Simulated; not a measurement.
# Si2Ni: optics and the fine band structure

What do the bands imply for light and for carriers? Levels are solved on a fine mesh after the ground state. Runs: cell and atoms relaxed (PAW); reference run (PAW and LAPW).

Method: DFT PBEsol, frozen-core PAW and all-electron LAPW, scalar-relativistic unless said.

2 further runs of the same task are left out: 2 that didn't finish.

**1. The structure to begin with**

It takes space group Fm-3m (No. 225, cubic). The conventional cell has a = 5.406 Å, b = 5.406 Å, c = 5.406 Å, α = 90.00°, β = 90.00°, γ = 90.00°. Si (site symmetry -43m) is surrounded by 4 Ni at 2.34 Å. Around Ni (site symmetry m-3m) lie 8 Si at 2.34 Å.

As a file:

```
CELL_PARAMETERS angstrom
0.00000 2.70300 2.70300
2.70300 0.00000 2.70300
2.70300 2.70300 0.00000
ATOMIC_POSITIONS crystal
Si 0.25000 0.25000 0.25000
Si 0.75000 0.75000 0.75000
Ni 0.00000 0.00000 0.00000
```

Cartesian axes are those of the input's lattice vectors. The structure goes back to a database entry.

**2. Cell and atoms relaxed, PAW**

input.yaml reads:

```yaml
crystal:
  lattice:
    - [0.0, 2.703, 2.703]
    - [2.703, 0.0, 2.703]
    - [2.703, 2.703, 0.0]
  atoms:
    - { symbol: Si, position: [0.25, 0.25, 0.25] }
    - { symbol: Si, position: [0.75, 0.75, 0.75] }
    - { symbol: Ni, position: [0.0, 0.0, 0.0] }
kpoints:
  mp_grid: { grid: [12, 12, 12] }
scf:
  occupations: { method: fermi_dirac, width: 0.05 }
hamiltonian:
  xc: pbesol
  pseudopotentials: { kind: paw }
relax:
  f_tol: 0.002
  max_steps: 80
  cell: {}
output:
  forces: true
  stress: true
```

On the command line:

```bash
> dft run input.yaml --threads 2 --pin off --max-ram 6144MiB --backend cpu --events-out ev --progress --plain --runs-dir out
```

Log, shortened:

```text
[...]
Pseudopotentials: kind: paw
Pseudopotential: Si, paw, valence charge 4, recommended cutoff 420 eV (normal), Si.paw
Pseudopotential: Ni, paw, valence charge 18, recommended cutoff 420 eV (normal), Ni.paw
Functional definition: PBEsol
[...]
Crystal: 3 atoms, lattice volume = 39.497 Å³
Basis set: ecut = 420 eV, 749 PW (Γ), exchange–correlation on 54×54×54 points (8 copies of the dense FFT grid, shifted against one another)
Bands: 17, of which v1, the nominal top of the filled ones, is band 13 counted from 1 (12 counted from 0)
Symmetry: 48 space group operations
Space group: Fm-3m (ITA 225), of the structure as read, at distance tolerance 3.4e-5 Å
k-points: 72 of 1728
[...]
SCF iter   1: F=—  HF=-7049.330942 eV  |F-HF|=—  |Δ(HF+E_count)|=         —  Δρ=2.36e-2  dr2=1.36e-1  ethr=1.77e-3  ⟨swp⟩=5.3  Hψ=6316  notcnv=0
[...]
relax step   1: F+E_penalty+E_count = -7049.31593370 eV  Δ(F+E_penalty+E_count) = +0.000e0 eV  max|allowed force component| = 1.696e-17 eV/Å  Δτ_max = 0.0000 Å  P = -1.533 GPa  Ω = 39.497 Å³  (6 SCF iters, dr2 threshold 1.00e-7 eV, accepted)
[...]
relax step   3: F+E_penalty+E_count = -7049.31792193 eV  Δ(F+E_penalty+E_count) = -4.373e-4 eV  max|allowed force component| = 7.401e-17 eV/Å  Δτ_max = 0.0000 Å  P = +0.013 GPa  Ω = 39.108 Å³  energy of the carried Pulay correction = +1.233e-4 eV  (6 SCF iters, dr2 threshold 3.00e-7 eV, accepted)
[...]
relax step   4: F+E_penalty+E_count = -7049.31780053 eV  Δ(F+E_penalty+E_count) = +1.214e-4 eV  max|allowed force component| = 9.252e-17 eV/Å  Δτ_max = 0.0000 Å  P = +0.011 GPa  Ω = 39.108 Å³  stress off target by 1.07e-2 GPa  SCF on the basis re-selected at this cell (its energy is not [...]
SCF converged after 6 iterations
Free energy (F): -7049.317801 eV
[...]
E sigma→0 (E₀):  -7049.313928 eV
Entropy (-TS):   -0.007745 eV (-2.582 meV/atom)
Fermi energy:    13.355508 eV
[...]
--- Forces (eV/Å), atoms counted from 1 ---
  atom   1  Si    -0.00000000     0.00000000     0.00000000
  atom   2  Si     0.00000000     0.00000000    -0.00000000
  atom   3  Ni    -0.00000000     0.00000000    -0.00000000
[...]
--- Stress (GPa, compression-positive) ---
        0.010711      -0.000000      -0.000000
       -0.000000       0.010711      -0.000000
       -0.000000      -0.000000       0.010711
  P = ⅓ Tr σ = 0.0107 GPa (0.107 kbar)
--- Relaxed structure (3 steps of the walk, 3 accepted, 1 SCFs on fresh bases) ---
  F+E_penalty+E_count = -7049.31780053 eV   max|allowed force component| = 9.252e-17 eV/Å   (the final SCF, on the basis selected at the relaxed cell)
  cell:  # Å, volume = 39.1080 Å³
    - [-8.009287914207756e-34, 2.6940882850209498, 2.6940882850209498]
    - [2.6940882850209498, -1.0770939748443157e-33, 2.6940882850209498]
    - [2.6940882850209498, 2.6940882850209498, -2.443191082179428e-34]
  atoms:
    - { symbol: Si, position: [0.24999999999999997, 0.24999999999999997, 0.24999999999999997] }
    - { symbol: Si, position: [0.7499999999999999, 0.7499999999999999, 0.7499999999999999] }
    - { symbol: Ni, position: [-6.809720387745439e-35, 2.0967258959543178e-35, 1.017437787269868e-34] }
```

It took 4.5 s on 2 threads of Arm Neoverse V2, shared host; peak memory 0.35 GiB.

Step by step:

```csv
step,energy from step 1 (eV/cell),largest force component (eV/Å),pressure (GPa),volume (Å³)
1,0.0000,0.0000,-1.53,39.50
2,-0.0016,0.0000,-0.70,39.28
3,-0.0020,0.0000,0.01,39.11
4,-0.0019,0.0000,0.01,39.11
```

Step 1 is the start. Step 4 repeats the geometry before on a plane-wave basis chosen anew for that cell, so the energy can jump there without any move; the table keeps such jumps.

| input's cell | before | after | change |
| --- | --- | --- | --- |
| a (Å) | 3.823 | 3.810 | -0.3 % |
| b (Å) | 3.823 | 3.810 | -0.3 % |
| c (Å) | 3.823 | 3.810 | -0.3 % |
| volume (Å³/atom) | 13.17 | 13.04 | -1.0 % |

**3. Reference run, fine mesh, PAW**

input.yaml reads:

```yaml
crystal:
  lattice:
    - [0.0, 2.69408828502, 2.69408828502]
    - [2.69408828502, 0.0, 2.69408828502]
    - [2.69408828502, 2.69408828502, 0.0]
  atoms:
    - { symbol: Si, position: [0.25, 0.25, 0.25] }
    - { symbol: Si, position: [0.75, 0.75, 0.75] }
    - { symbol: Ni, position: [0.0, 0.0, 0.0] }
kpoints:
  mp_grid: { grid: [12, 12, 12] }
scf:
  occupations: { method: fermi_dirac, width: 0.05 }
hamiltonian:
  xc: pbesol
  pseudopotentials: { kind: paw }
output:
  forces: true
  stress: true
  eigenvalues: true
  eigenstates:
    nscf_kmesh: { grid: [14, 14, 14] }
    de_dk: true
    e_range: [-14, 14]
  optics:
    e_range: [0, 25]
    de: 0.2
    sigma: 0.15
    bands: { spectra_wanted_up_to: 25 }
    nscf_kmesh: { grid: [14, 14, 14] }
    drude_damping: 0.1
checkpoint:
  write: ck
  write_wavefunctions: false
```

On the command line:

```bash
> dft run input.yaml --threads 2 --pin off --max-ram 6144MiB --backend cpu --events-out ev --progress --plain --runs-dir out
```

Log:

```text
Engine: dft
[... 4 set-up lines as earlier in the session ...]
  exchange = pbesol_x
  correlation = pbesol_c
Crystal: 3 atoms, lattice volume = 39.108 Å³
Basis set: ecut = 420 eV, 749 PW (Γ), exchange–correlation on 54×54×54 points (8 copies of the dense FFT grid, shifted against one another)
Bands: 17, of which v1, the nominal top of the filled ones, is band 13 counted from 1 (12 counted from 0)
[... 2 set-up lines as earlier in the session ...]
k-points: 72 of 1728
Non-local potential: Si, projectors of the file, l = 0: 2, l = 1: 2, l = 2: 2
Non-local potential: Ni, projectors of the file, l = 0: 3, l = 1: 2, l = 2: 3, l = 3: 1
PAW form: soft (Blöchl's): semilocal exchange-correlation on the pseudo side does not see the compensation charge
PAW frozen core: Si, regenerated for the run's functional, and the local potential with it (the file was generated under x = pbe(κ = 0.804, μ = 0.2195149727645171), c = pbe(β = 0.06672455060314922))
PAW frozen core: Ni, regenerated for the run's functional, and the local potential with it (the file was generated under x = pbe(κ = 0.804, μ = 0.2195149727645171), c = pbe(β = 0.06672455060314922))
PAW one-centre angular grid: Si, 110 points (default); XC on 64 Gauss nodes
PAW one-centre angular grid: Ni, 590 points (default); XC on 64 Gauss nodes
Initial density: superposition of atomic densities (neutral atoms: chi_scale 0, normalization atom), corrected by the library's trained network
Initial wavefunctions: pseudopotential atomic-orbital guess
Functional: x = pbesol(κ = 0.804, μ = 0.12345679012345678), c = pbesol(β = 0.046)
SCF iter   1: F=—  HF=-7049.333175 eV  |F-HF|=—  |Δ(HF+E_count)|=         —  Δρ=2.39e-2  dr2=1.37e-1  ethr=1.77e-3  ⟨swp⟩=5.3  Hψ=6320  notcnv=0
preconditioner: auto → Kerker (q_TF=auto, 2.549 Å⁻¹)  [metal: Δε(μ)=0.058 eV  Ē_g=8.273 eV  σ=0.050 eV  W_gap=0.28  n_scr=14 (ndim 8)  ℏωp=25.2 eV  f_vac=0.000  D(μ)=0.92/eV (n_scr^D=8)]
SCF iter   2: F=—  HF=-7049.318679 eV  |F-HF|=—  |Δ(HF+E_count)|=   1.45e-2  Δρ=4.90e-3  dr2=7.04e-3  ethr=5.29e-4  ⟨swp⟩=2.0  Hψ=2065  notcnv=0
SCF iter   3: F=—  HF=-7049.317920 eV  |F-HF|=—  |Δ(HF+E_count)|=   7.59e-4  Δρ=1.43e-3  dr2=7.59e-4  ethr=2.71e-5  ⟨swp⟩=1.0  Hψ=1223  notcnv=0  defer=1
SCF iter   4: F=—  HF=-7049.317788 eV  |F-HF|=—  |Δ(HF+E_count)|=   1.31e-4  Δρ=1.78e-4  dr2=4.86e-6  ethr=2.92e-6  ⟨swp⟩=2.4  Hψ=1599  notcnv=0  defer=1
SCF iter   5: F=—  HF=-7049.317804 eV  |F-HF|=—  |Δ(HF+E_count)|=   1.58e-5  Δρ=2.89e-5  dr2=2.88e-7  ethr=1.87e-8  ⟨swp⟩=2.0  Hψ=2156  notcnv=0  defer=1
SCF iter   6: F=—  HF=-7049.317801 eV  |F-HF|=—  |Δ(HF+E_count)|=   3.34e-6  Δρ=1.36e-5  dr2=6.55e-8  ethr=1.11e-9  ⟨swp⟩=2.4  Hψ=2078  notcnv=0  defer=1
SCF iter   7: F=—  HF=-7049.317801 eV  |F-HF|=—  |Δ(HF+E_count)|=   2.46e-9  Δρ=7.98e-7  dr2=2.01e-10  ethr=2.52e-10  ⟨swp⟩=1.8  Hψ=1671  notcnv=0  defer=1
SCF iter   8: F=—  HF=-7049.317801 eV  |F-HF|=—  |Δ(HF+E_count)|=  2.67e-10  Δρ=2.24e-7  dr2=2.89e-11  ethr=1.00e-12  ⟨swp⟩=6.2  Hψ=5865  notcnv=0
SCF iter   9: F=-7049.317801 eV  HF=-7049.317801 eV  |F-HF|=0.00e0  |Δ(HF+E_count)|=  1.64e-11  Δρ=5.00e-8  dr2=1.47e-12  ethr=1.00e-12  ⟨swp⟩=5.1  Hψ=4967  notcnv=0
SCF 1 converged in 9 iterations: F = -7049.317801 eV  dr2 = 1.47e-12
NSCF: frozen V_eff on 104 k-points
Optics k sum: 0 of 104 k-points
[...]
NSCF: frozen V_eff on 104 k-points
output.optics: what the bands over the 44 summed would add to eps1, eps2 and the energy-loss function is held between a lower and an upper bound (7 Lanczos steps). eps1, eps2 and their loss function (loss_summed_bands) are given on every row as the summed bands alone make them. Along an axis, on a row where the two bounds hold the loss function to about 1 % of the greater of itself and 0.5 % of |1/eps|, its cell (loss_completed) is given, with the completed eps1 and eps2 that it is formed of (a cell that is left empty reads nan in the table and null in the record). The two bounds hold it so along every axis on all 125 rows up to 25.000 eV. The run works to bound the rows up to 25.000 eV and no higher ones: a peak of the loss function over that energy may be left empty with no warning. To have the run work for it, set output.optics.bands.spectra_wanted_up_to to a higher energy. perfect_screening_sum, loss_f_sum_n_eff and, beside carriers, perfect_screening_limit are those of loss_summed_bands: over the bounded function the two sums would run over rows that are not all bounded, and lack what the bands left out lay past the top of the energy grid. Bounded is said of the bands left out alone, which are those that the basis at basis.ecutwfc holds: it says nothing of that cutoff, of the k-point mesh, of what the sum inside its cells errs by (eps2_relative_error), of the factors of all_electron_strengths, nor of how far the SCF is converged. The bands left out are taken at the k-points, and what their mean over the points' cells stands off that by is in neither bound: the run's estimate of it, which the test of a row counts in, is 0.05 % of |eps| at the most among the values given; where the mean stood off by over 0.5 % the points' spread read 0.1 to 3 times that
SCF converged after 9 iterations
Free energy (F): -7049.317801 eV
Harris-Foulkes:  -7049.317801 eV  (|F-HF|=0.00e0)
Internal energy: -7049.310056 eV  (E = F + TS)
E sigma→0 (E₀):  -7049.313928 eV
Entropy (-TS):   -0.007745 eV (-2.582 meV/atom)
Fermi energy:    13.355508 eV
--- Per-component energies (eV) ---
  E_band       = -342.192286
  E_kinetic    = 371.660022
  E_local      = -4892.916726  (includes V_loc(G=0)·N_el)
  E_nonlocal   = 680.533636
  E_hartree    = 2114.716258
  E_xc         = -198.567220
  E_vxc        = -209.328559  (∫ρ·V_xc dr)
  E_paw        = -2588.786208  (= ΣΔE_a)
  E_vpaw       = -521.573604  (= ΣTr[D̂ρ^β])
  E_aug_tail   = 0.000441  (compensation charges beyond the density's cutoff)
  E_ewald      = -2536.210669
  E_core_change = 0.260410  (= ΣΔE_core)
  E_smearing   = -0.007745  (= −TS)
  E_closure    = 0.000000  (closes the sum)
  Σ components = -7049.317801   (vs F -7049.317801, Δ=0.00e0)
--- Forces (eV/Å), atoms counted from 1 ---
  atom   1  Si     0.00000000     0.00000000     0.00000000
  atom   2  Si    -0.00000000    -0.00000000     0.00000000
  atom   3  Ni     0.00000000     0.00000000    -0.00000000
  max |Σ_I F_I| component: 9.25e-18 eV/Å
--- Stress (GPa, compression-positive) ---
        0.010713       0.000000      -0.000000
       -0.000000       0.010713       0.000000
       -0.000000      -0.000000       0.010713
  P = ⅓ Tr σ = 0.0107 GPa (0.107 kbar)
--- Band table (eV; the first three rows and the last of 72) ---
  k-point 0: bands = ["-91.0134", "-51.5585", "-51.5585", "-51.5585", "-0.6096", "8.0654", "8.0654", "8.0654", "9.7835", "9.7835", "13.1456", "15.0978", "15.0978", "15.0978", "15.5692", "15.5692", "15.5692"]
  k-point 1: bands = ["-91.0134", "-51.5585", "-51.5585", "-51.5585", "-0.5057", "7.8590", "8.0986", "8.0986", "9.7634", "9.7634", "12.9587", "14.0974", "14.5516", "14.5516", "16.1275", "16.1275", "16.8518"]
  k-point 2: bands = ["-91.0134", "-51.5587", "-51.5585", "-51.5585", "-0.1956", "7.2767", "8.1894", "8.1894", "9.7205", "9.7205", "11.9067", "13.8707", "13.8707", "14.1002", "16.2987", "16.2987", "17.3197"]
  k-point 71: bands = ["-91.0134", "-51.5592", "-51.5592", "-51.5588", "4.3815", "4.3815", "6.1900", "6.5120", "9.5595", "9.5595", "9.6849", "10.1266", "10.8901", "15.6082", "15.6082", "17.9296", "18.5841"]
--- Fermi surface from the table of eigenstates, both spin states counted (twice the sheets' area in a run without spin) ---
  How far the three rows differ hints at the mesh's error and does not bound it.
  reading                E - E_F (eV)   area (Å⁻²)  resistivity times mean free path along x, y, z (Ω·m²), under one mean free path over the surface
  by tetrahedra                0.0347       23.107  1.3230e-15  1.3230e-15  1.3230e-15
  by the states' slopes        0.0071       23.146  1.3208e-15  1.3208e-15  1.3208e-15
  on every second point        0.0662       18.706  1.6343e-15  1.6343e-15  1.6343e-15
```

It took 46 s on 2 threads of Arm Neoverse V2, shared host; peak memory 1.1 GiB.

Dielectric function (mesh 14×14×14, lines of 0.15 eV; smoothed further over energy, so single values depart from the program's file; independent particles, no excitons); n, R and the loss function are for light polarised along x:

```csv
E (eV),Re εxx,Im εxx,n,R,loss
1.0,-16.43,19.49,2.13,0.723,0.030
2.0,14.41,18.62,4.36,0.476,0.034
3.0,-7.20,23.25,2.93,0.625,0.039
4.0,-0.04,11.64,2.41,0.448,0.086
5.0,-1.70,14.88,2.58,0.512,0.066
6.0,-4.01,12.19,2.10,0.534,0.074
7.0,-5.69,6.48,1.21,0.598,0.087
8.0,-4.24,4.58,1.00,0.567,0.118
9.0,-3.71,3.14,0.76,0.589,0.133
10.0,-2.95,2.20,0.60,0.590,0.162
11.0,-2.22,1.56,0.50,0.579,0.212
12.0,-1.81,1.33,0.47,0.554,0.263
13.0,-1.42,0.97,0.39,0.558,0.326
14.0,-1.06,0.66,0.31,0.571,0.422
15.0,-0.73,0.55,0.30,0.517,0.660
16.0,-0.48,0.50,0.32,0.444,1.049
17.0,-0.34,0.45,0.33,0.402,1.411
18.0,-0.20,0.34,0.31,0.387,2.167
19.0,-0.03,0.33,0.39,0.264,3.030
20.0,0.06,0.30,0.43,0.208,3.233
21.0,0.16,0.28,0.49,0.147,2.702
22.0,0.23,0.27,0.54,0.113,2.155
23.0,0.28,0.25,0.57,0.092,1.782
24.0,0.32,0.22,0.60,0.075,1.423
25.0,0.38,0.19,0.64,0.057,1.054
```

Sheets of the Fermi surface:

```csv
spin,band,filled share of the zone,states (1/eV/cell),mean speed (10⁶ m/s),area (1/Å²)
both,12,0.981,0.057,1.03,1.23
both,13,0.921,0.204,0.91,3.86
both,14,0.098,0.605,0.51,6.43
```

(Part 1 of 2 ends here.)
